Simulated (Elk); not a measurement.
A series in volume per atom on MgSe

All results are calculated (Elk 11.2.3 patched). All-electron APW+lo DFT of a crystal at fixed atoms; charges and moments inside the muffin-tin spheres and between them, moments signed along the start.

Cell of the first row (space group P6_3mc, No. 186):
```
CELL_PARAMETERS angstrom
4.13530 0.00000 0.00000
-2.06760 3.58130 0.00000
0.00000 0.00000 6.67760
ATOMIC_POSITIONS crystal
Mg 0.66667 0.33333 0.49831
Mg 0.33333 0.66667 0.99831
Se 0.66667 0.33333 0.87669
Se 0.33333 0.66667 0.37669
```

Settings of every row: method all-electron APW+lo; functional PBE; relativity scalar; k mesh 8x8x4; filling fermi-dirac; smearing width 0.0272 eV; radius times cutoff 8; density cutoff 16 1/bohr; wave l max 10; potential l max 7; inner l max 3; radial mesh scale 2; empty states per atom 8; radial step 4; loop limit 120; point nuclei yes; added local orbitals Mg d.

Atom:
| element | start moment (sign of the seed field) | sphere radius (Å) |
| --- | --- | --- |
| Mg | 0 | 1.1324 |
| Mg | 0 | 1.1324 |
| Se | 0 | 1.233 |
| Se | 0 | 1.233 |

Limits: the cell comes from a prototype or a list of computed structures and needn't be the stable phase.

| row | volume per atom (Å³) | interstitial charge (electrons) |
| --- | --- | --- |
| 1 | 24.723 | 6.1497 |
| 2 | 25.249 | 6.2058 |
| 3 | 25.775 | 6.2589 |
| 4 | 26.038 | 6.2844 |
| 5 | 26.301 | 6.3092 |
| 6 | 26.564 | ? |
| 7 | 26.827 | 6.3570 |
| 8 | 27.353 | 6.4024 |
| 9 | 27.879 | 6.4456 |

Question: what interstitial charge should row 6 give?

Worked fit of interstitial charge. Take t = volume per atom − 26, in Å³. The shown rows have t = -1.277, -0.751, -0.225, 0.038, 0.301, 0.827, 1.353, 1.879. Least squares give interstitial charge = 6.28065 + 0.096434 × t − 0.004661 × t² electrons; a straight line predicts inner rows, each left out in turn, worse (root mean square 0.0037 against 0.00022 electrons). The rows lie off it by -0.0002, 0.0002, 0.0002, 0.0001, -0.0001, -0.0002, -0.0002, 0.0002. The withheld row has t = 0.564, so the fit gives 6.28065 + 0.096434 × (0.564) − 0.004661 × (0.564)² = 6.3336 electrons.

The calculation gave 6.3334 electrons. The fit lies 0.0002 electrons (0.068 % of the column's range) above it; its largest miss of a shown row is 0.0002 electrons.

Run times: 9 timed runs behind this (inputs of 4 atoms) needed 3.6 to 10 min of wall time each (median 5.6 min), on one thread of Arm Neoverse N1 or Intel Xeon Platinum 8375C (Ice Lake). Launch command: `OMP_NUM_THREADS=1 elk`. The hosts were shared, so the times are rough.
